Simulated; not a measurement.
## What DFT gives for ScCuO$_{2}$

```xyz
8
Lattice="3.2480 0.0000 0.0000 -1.6240 2.8129 0.0000 0.0000 0.0000 11.5040" Properties=species:S:1:pos:R:3 pbc="T T T"
Cu   -0.0002    1.8753    2.8760
Cu    1.6238    0.9375    8.6280
Sc    0.0000    0.0000    5.7520
Sc    0.0000    0.0000    0.0000
O    -0.0002    1.8753    1.0271
O     1.6238    0.9375    6.7791
O    -0.0002    1.8753    4.7249
O     1.6240    0.9378   10.4770
```

Method: r2SCAN, with U_eff = 4.48 eV on Cu d (all-electron-ortho-atomic projectors), no spin polarisation; PAW, plane waves to 500 eV, 12×12×4 Γ-centred mesh, fermi-dirac occupations (width 0.1 eV), atoms fixed.

Stress: The pressure is -3.8 GPa (compression positive), so with the atoms held at these fractions the cell would first shrink. The principal stresses -4.2, -4.2, -2.9 GPa differ, so its shape would change too.
Forces: The largest is on O7 (and as large on other atoms): 0.27 eV/Å, components (0.00, 0.00, 0.27). It makes 180° with the line to a nearest neighbour, Cu1 at 1.85 Å, pointing away from it.
Electronic structure: The gap is 3.29 eV, indirect (the least direct gap found is 3.39 eV).
Band edges: Within 0.7 eV of the edges, the states project mainly on Cu d (55 %) and O p (30 %) below the gap and on Sc d (47 %) and Cu s (19 %) above it.

Origin: a database entry at a rescaled volume.

Time and hardware: the run behind this (8 atoms in its input) took 2.3 min on one thread of Arm Neoverse V1, with a peak memory of 1 GiB. Command: `dft run input.yaml --threads 1 --pin off --max-ram 2560MiB --backend cpu --events-out ev --progress --plain --runs-dir out`. The host was shared with other jobs. The program was a development build.
